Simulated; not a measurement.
Crystal: Si.

```
Si
1.0
    -1.62691    1.62691    1.32033
     1.62691   -1.62691    1.32033
     1.62691    1.62691   -1.32033
Si
1
Direct
  0.00000 0.00000 0.00000
```

This isn't the form of Si at room conditions, which is diamond.

```yaml
Program: an electronic-structure code
Task: relaxation of cell and atoms
Functional: HF
Potentials_or_basis: built-in PAW
Cutoff: "420 eV (not typed: the program's choice for these potentials)"
k_mesh: 7 × 7 × 7
Occupations: fermi-dirac, width 0.05 eV
Spin: no spin polarisation
```

At the start: volume 13.98 Å³/atom.

Q: How do energy, volume and symmetry change on relaxing?

A: It ends after 8 steps and the volume is 15.76 Å³/atom (+12.8 %); space group I4/mmm (No. 139, to 0.05 Å).

The path:
| step | energy change (eV) | largest force (eV/Å) | volume (Å³) |
| --- | --- | --- | --- |
| 1 | 0.0000 | 0.0000 | 13.98 |
| 2 | -0.0385 | 0.0000 | 15.02 |
| 3 | -0.0518 | 0.0000 | 15.62 |
| 4 | -0.0520 | 0.0000 | 15.74 |
| 5 | -0.0520 | 0.0000 | 15.75 |
| 6 | -0.0528 | 0.0000 | 15.75 |
| 7 | -0.0528 | 0.0000 | 15.76 |
| 8 | -0.0528 | 0.0000 | 15.76 |

Final structure:
```xyz
1
Lattice="-1.6968 1.6968 1.3687 1.6968 -1.6968 1.3687 1.6968 1.6968 -1.3687" Properties=species:S:1:pos:R:3 pbc="T T T"
Si    0.0000    0.0000    0.0000
```

Caveat: the k mesh is coarse (spacing up to 0.44 Å⁻¹), so the values aren't converged, least of all with exact exchange; the plane-wave basis is chosen anew once the cell has moved, so the energies of steps on either side of that aren't comparable; the PAW data sets come from PBE, with cores solved anew for the run's functional, which leaves a small shift of forces and pressure.

The HF cell relaxation behind this took 1.7 min of wall time on one NVIDIA H100 GPU, with 2 threads of AMD EPYC 7R13 (Zen 3). The host was shared, and the program was a development build.
